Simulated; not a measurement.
input.yaml

```yaml
crystal:
  lattice:
    - [1.9918564769, 1.1499988732, 11.8929404635]
    - [-1.9918564769, 1.1499988732, 11.8929404635]
    - [0.0, -2.2999977463, 11.8929404635]
  atoms:
    - { symbol: Sn, position: [0.71013376, 0.71013376, 0.71013376] }
    - { symbol: Sn, position: [0.28986624, 0.28986624, 0.28986624] }
    - { symbol: Sn, position: [0.86660559, 0.86660559, 0.86660559] }
    - { symbol: Sn, position: [0.13339441, 0.13339441, 0.13339441] }
    - { symbol: P, position: [0.0, 0.0, 0.0] }
    - { symbol: P, position: [0.57074154, 0.57074154, 0.57074154] }
    - { symbol: P, position: [0.42925846, 0.42925846, 0.42925846] }
basis:
  ecutwfc: 420
kpoints:
  mp_grid: { grid: [12, 12, 12] }
hamiltonian:
  xc: pbe
scf:
  occupations: { method: gaussian, width: 0.1 }
output:
  forces: true
  stress: true
  eigenvalues: true
  write_density: true
  write_potential: true
  elf: true
  volumetric_format: npy
relax:
  adjacent_minimum: "off"
  f_tol: 0.01
  max_steps: 40
```

Run as
```bash
dft run input.yaml --threads 2 --pin off --max-ram 5120MiB --backend cpu --events-out ev --progress --plain --runs-dir out
```

The calculation used DFT PBE, scalar-relativistic, plane waves, PAW.

From the run's log, abridged (iterations and final results):

```
SCF iter   1: F=—  HF=-26364.178780 eV  |F-HF|=—  |Δ(HF+E_count)|=         —  Δρ=1.51e-3  dr2=3.76e-3  ethr=1.77e-3  ⟨swp⟩=8.3  Hψ=36370  notcnv=0
SCF iter   2: F=—  HF=-26364.174218 eV  |F-HF|=—  |Δ(HF+E_count)|=   4.56e-3  Δρ=7.41e-4  dr2=1.21e-3  ethr=5.29e-6  ⟨swp⟩=3.0  Hψ=17617  notcnv=0  defer=4
SCF iter   3: F=—  HF=-26364.174064 eV  |F-HF|=—  |Δ(HF+E_count)|=   1.53e-4  Δρ=4.20e-4  dr2=4.72e-4  ethr=1.71e-6  ⟨swp⟩=2.1  Hψ=14474  notcnv=0  defer=4
SCF iter   4: F=—  HF=-26364.174037 eV  |F-HF|=—  |Δ(HF+E_count)|=   2.72e-5  Δρ=1.50e-4  dr2=5.84e-5  ethr=6.65e-7  ⟨swp⟩=2.0  Hψ=10662  notcnv=0  defer=4
SCF iter   5: F=—  HF=-26364.174031 eV  |F-HF|=—  |Δ(HF+E_count)|=   6.33e-6  Δρ=5.77e-5  dr2=5.56e-6  ethr=8.22e-8  ⟨swp⟩=2.0  Hψ=10698  notcnv=0  defer=4
SCF iter   6: F=-26364.174030 eV  HF=-26364.174030 eV  |F-HF|=2.10e-7  |Δ(HF+E_count)|=   1.06e-6  Δρ=1.43e-5  dr2=5.61e-7  ethr=3.52e-9  ⟨swp⟩=18.0  Hψ=80580  notcnv=0
SCF 1 converged in 6 iterations: F = -26364.174030 eV  dr2 = 5.61e-7
relax step   1: F+E_penalty+E_count = -26364.17402960 eV  Δ(F+E_penalty+E_count) = +0.000e0 eV  max|allowed force component| = 1.613e-1 eV/Å  Δτ_max = 0.0000 Å  (6 SCF iters, dr2 threshold 2.50e-6 eV, accepted)
Initial density: handed on by an earlier stage of this run
Initial wavefunctions: those handed on with the density
SCF iter   1: F=—  HF=-26364.178846 eV  |F-HF|=—  |Δ(HF+E_count)|=         —  Δρ=1.15e-3  dr2=3.64e-3  ethr=4.80e-6  ⟨swp⟩=3.0  Hψ=27375  notcnv=0  defer=372
SCF iter   2: F=—  HF=-26364.178683 eV  |F-HF|=—  |Δ(HF+E_count)|=   1.63e-4  Δρ=7.05e-4  dr2=1.95e-3  ethr=4.80e-6  ⟨swp⟩=1.1  Hψ=7766  notcnv=0  defer=372
SCF iter   3: F=—  HF=-26364.178531 eV  |F-HF|=—  |Δ(HF+E_count)|=   1.52e-4  Δρ=8.94e-5  dr2=9.24e-5  ethr=2.74e-6  ⟨swp⟩=1.9  Hψ=8263  notcnv=0  defer=372
SCF iter   4: F=—  HF=-26364.178522 eV  |F-HF|=—  |Δ(HF+E_count)|=   9.27e-6  Δρ=4.90e-5  dr2=1.85e-5  ethr=1.30e-7  ⟨swp⟩=1.8  Hψ=8477  notcnv=0  defer=372
SCF iter   5: F=-26364.178521 eV  HF=-26364.178521 eV  |F-HF|=5.40e-7  |Δ(HF+E_count)|=   3.34e-7  Δρ=1.59e-5  dr2=1.21e-6  ethr=2.29e-9  ⟨swp⟩=18.0  Hψ=70034  notcnv=0
SCF 2 converged in 5 iterations: F = -26364.178521 eV  dr2 = 1.21e-6
relax step   2: F+E_penalty+E_count = -26364.17852089 eV  Δ(F+E_penalty+E_count) = -4.491e-3 eV  max|allowed force component| = 8.244e-2 eV/Å  Δτ_max = 0.0250 Å  (5 SCF iters, dr2 threshold 1.63e-6 eV, accepted)
SCF iter   1: F=—  HF=-26364.179352 eV  |F-HF|=—  |Δ(HF+E_count)|=         —  Δρ=1.02e-3  dr2=2.13e-3  ethr=5.00e-5  ⟨swp⟩=4.5  Hψ=21227  notcnv=0  defer=373
SCF iter   2: F=—  HF=-26364.179203 eV  |F-HF|=—  |Δ(HF+E_count)|=   1.48e-4  Δρ=5.99e-4  dr2=9.05e-4  ethr=3.00e-6  ⟨swp⟩=1.3  Hψ=9899  notcnv=0  defer=373
SCF iter   3: F=—  HF=-26364.179119 eV  |F-HF|=—  |Δ(HF+E_count)|=   8.39e-5  Δρ=8.04e-5  dr2=5.73e-5  ethr=1.27e-6  ⟨swp⟩=2.0  Hψ=9106  notcnv=0  defer=373
SCF iter   4: F=—  HF=-26364.179108 eV  |F-HF|=—  |Δ(HF+E_count)|=   1.11e-5  Δρ=3.74e-5  dr2=7.03e-6  ethr=8.07e-8  ⟨swp⟩=2.0  Hψ=9777  notcnv=0  defer=373
SCF iter   5: F=—  HF=-26364.179109 eV  |F-HF|=—  |Δ(HF+E_count)|=   3.02e-7  Δρ=1.17e-5  dr2=8.76e-7  ethr=9.90e-9  ⟨swp⟩=2.6  Hψ=11116  notcnv=0  defer=373
SCF iter   6: F=-26364.179109 eV  HF=-26364.179109 eV  |F-HF|=4.85e-8  |Δ(HF+E_count)|=   4.13e-8  Δρ=3.69e-6  dr2=9.03e-8  ethr=5.98e-10  ⟨swp⟩=18.3  Hψ=64752  notcnv=0
SCF 3 converged in 6 iterations: F = -26364.179109 eV  dr2 = 9.03e-8
relax step   3: F+E_penalty+E_count = -26364.17910863 eV  Δ(F+E_penalty+E_count) = -5.877e-4 eV  max|allowed force component| = 5.161e-2 eV/Å  Δτ_max = 0.0276 Å  (6 SCF iters, dr2 threshold 4.25e-7 eV, accepted)
SCF iter   1: F=—  HF=-26364.180431 eV  |F-HF|=—  |Δ(HF+E_count)|=         —  Δρ=5.95e-4  dr2=1.24e-3  ethr=9.79e-6  ⟨swp⟩=3.8  Hψ=21267  notcnv=0  defer=370
SCF iter   2: F=—  HF=-26364.180375 eV  |F-HF|=—  |Δ(HF+E_count)|=   5.66e-5  Δρ=3.61e-4  dr2=6.64e-4  ethr=1.74e-6  ⟨swp⟩=1.0  Hψ=9639  notcnv=0  defer=370
SCF iter   3: F=—  HF=-26364.180313 eV  |F-HF|=—  |Δ(HF+E_count)|=   6.15e-5  Δρ=5.27e-5  dr2=2.76e-5  ethr=9.35e-7  ⟨swp⟩=2.0  Hψ=8597  notcnv=0  defer=370
SCF iter   4: F=—  HF=-26364.180312 eV  |F-HF|=—  |Δ(HF+E_count)|=   1.35e-6  Δρ=2.57e-5  dr2=6.50e-6  ethr=3.89e-8  ⟨swp⟩=2.0  Hψ=9000  notcnv=0  defer=370
SCF iter   5: F=-26364.180311 eV  HF=-26364.180311 eV  |F-HF|=2.52e-7  |Δ(HF+E_count)|=   2.19e-7  Δρ=8.64e-6  dr2=4.75e-7  ethr=9.80e-10  ⟨swp⟩=17.9  Hψ=67813  notcnv=0
SCF 4 converged in 5 iterations: F = -26364.180311 eV  dr2 = 4.75e-7
relax step   4: F+E_penalty+E_count = -26364.18031122 eV  Δ(F+E_penalty+E_count) = -1.203e-3 eV  max|allowed force component| = 9.412e-3 eV/Å  Δτ_max = 0.0162 Å  (5 SCF iters, dr2 threshold 6.96e-7 eV, accepted)
SCF iter   1: F=—  HF=-26364.180318 eV  |F-HF|=—  |Δ(HF+E_count)|=         —  Δρ=8.64e-6  dr2=4.78e-7  ethr=6.73e-10  ⟨swp⟩=1.0  Hψ=20790  notcnv=0
SCF iter   2: F=—  HF=-26364.180311 eV  |F-HF|=—  |Δ(HF+E_count)|=   6.09e-6  Δρ=6.19e-6  dr2=3.07e-7  ethr=6.73e-10  ⟨swp⟩=1.0  Hψ=7754  notcnv=0
SCF iter   3: F=-26364.180312 eV  HF=-26364.180312 eV  |F-HF|=2.01e-8  |Δ(HF+E_count)|=   3.04e-8  Δρ=1.45e-6  dr2=2.40e-8  ethr=1.41e-10  ⟨swp⟩=8.2  Hψ=53596  notcnv=0
SCF 5 converged in 3 iterations: F = -26364.180312 eV  dr2 = 2.40e-8
relax step   5: F+E_penalty+E_count = -26364.18031151 eV  Δ(F+E_penalty+E_count) = -2.848e-7 eV  max|allowed force component| = 9.483e-3 eV/Å  Δτ_max = 0.0000 Å  (3 SCF iters, accepted)
SCF converged after 3 iterations
Free energy (F): -26364.180312 eV
Harris-Foulkes:  -26364.180312 eV  (|F-HF|=2.01e-8)
Internal energy: -26364.169369 eV  (E = F + TS)
E sigma→0 (E₀):  -26364.174840 eV
Entropy (-TS):   -0.010942 eV (-1.563 meV/atom)
Fermi energy:    9.801896 eV
--- Per-component energies (eV) ---
  E_band       = -329.655453
  E_kinetic    = 953.723120
  E_local      = -3870.420028  (includes V_loc(G=0)·N_el)
  E_nonlocal   = -27.831366
  E_hartree    = 2310.509760
  E_xc         = -1714.905458
  E_vxc        = -566.497164  (∫ρ·V_xc dr)
  E_paw        = -18250.990975  (= ΣΔE_a)
  E_vpaw       = -1439.649532  (= ΣTr[D̂ρ^β])
  E_aug_tail   = 0.000007  (compensation charges beyond the density's cutoff)
  E_ewald      = -5764.254429
  E_smearing   = -0.010942  (= −TS)
--- Forces (eV/Å), atoms counted from 1 ---
  atom   1  Sn     0.00000000     0.00000000     0.00948253
  atom   2  Sn     0.00000000     0.00000000    -0.00948253
  atom   3  Sn     0.00000000     0.00000000     0.00706022
  atom   4  Sn     0.00000000     0.00000000    -0.00706022
  atom   5  P      0.00000000     0.00000000     0.00000000
  atom   6  P      0.00000000     0.00000000    -0.00370533
  atom   7  P      0.00000000     0.00000000     0.00370533
--- Stress (GPa, compression-positive) ---
        1.258042       0.000000       0.000000
        0.000000       1.258042       0.000000
        0.000000       0.000000       1.148426
  P = ⅓ Tr σ = 1.2215 GPa (12.215 kbar)
--- Band table (eV; the first three rows and the last of 189) ---
  k-point 0: bands = ["-11.8037", "-11.8037", "-11.7933", "-11.7933", "-11.7881", "-11.7877", "-11.7877", "-11.7875", "-11.7673", "-11.7673", "-11.7659", "-11.7659", "-11.7208", "-11.7208", "-11.7071", "-11.6697", "-11.6697", "-11.6611", "-11.6407", "-11.6407", "-3.0368", "-2.3438", "-1.9890", "1.7568", "1.8466", "5.8140", "5.8348", "8.4049", "8.4049", "8.4978", "8.4978", "8.5949", "8.5949", "9.7514", "9.8291", "10.5036", "11.1217", "11.1217", "12.2037", "12.5137", "12.5137", "12.7643", "12.7643"]
  k-point 1: bands = ["-11.8052", "-11.8022", "-11.7941", "-11.7919", "-11.7901", "-11.7874", "-11.7874", "-11.7845", "-11.7685", "-11.7677", "-11.7658", "-11.7640", "-11.7216", "-11.7183", "-11.7044", "-11.6714", "-11.6704", "-11.6627", "-11.6403", "-11.6399", "-2.9582", "-2.2720", "-1.9114", "1.7798", "1.9588", "5.6043", "5.7597", "7.7616", "7.9928", "8.1102", "8.1493", "8.3565", "8.6192", "10.1211", "10.1973", "10.3686", "11.2373", "11.4020", "11.4987", "12.1790", "12.1800", "13.1529", "13.2868"]
  k-point 2: bands = ["-11.8099", "-11.7990", "-11.7971", "-11.7926", "-11.7901", "-11.7852", "-11.7838", "-11.7805", "-11.7699", "-11.7674", "-11.7661", "-11.7605", "-11.7239", "-11.7111", "-11.6966", "-11.6776", "-11.6716", "-11.6656", "-11.6394", "-11.6381", "-2.7242", "-2.0595", "-1.6844", "1.9242", "2.1872", "5.0360", "5.3063", "6.5687", "7.4351", "7.6639", "7.8987", "7.9510", "8.5248", "9.1035", "9.5913", "10.5201", "11.4916", "11.7570", "12.0904", "12.1629", "12.3153", "12.8846", "13.3946"]
  k-point 188: bands = ["-11.8039", "-11.8039", "-11.7928", "-11.7928", "-11.7881", "-11.7875", "-11.7875", "-11.7875", "-11.7695", "-11.7695", "-11.7639", "-11.7639", "-11.7210", "-11.7210", "-11.7071", "-11.6696", "-11.6696", "-11.6611", "-11.6407", "-11.6407", "-2.9481", "-2.6306", "-1.7043", "0.9239", "3.5621", "3.7302", "7.5859", "8.4099", "8.4099", "8.4950", "8.4950", "8.5385", "8.5896", "8.5896", "10.3491", "10.5377", "11.3426", "11.3426", "11.7625", "11.7625", "12.1922", "12.5759", "13.7284"]
--- Relaxed structure (5 steps of the walk, 5 accepted, 0 SCFs on fresh bases) ---
  F+E_penalty+E_count = -26364.18031151 eV   max|allowed force component| = 9.483e-3 eV/Å
  atoms:
    - { symbol: Sn, position: [0.71042463, 0.71042463, 0.71042463] }
    - { symbol: Sn, position: [0.28957536, 0.28957536, 0.28957536] }
    - { symbol: Sn, position: [0.86646349, 0.86646349, 0.86646349] }
    - { symbol: Sn, position: [0.13353650, 0.13353650, 0.13353650] }
    - { symbol: P, position: [0.0, 0.0, 0.0] }
    - { symbol: P, position: [0.57156796, 0.57156796, 0.57156796] }
    - { symbol: P, position: [0.42843203, 0.42843203, 0.42843203] }
```

The relaxation met its thresholds.

Time: 4.3 min on 2 threads of Arm Neoverse V1, with other jobs on the host, peak memory 1.1 GiB.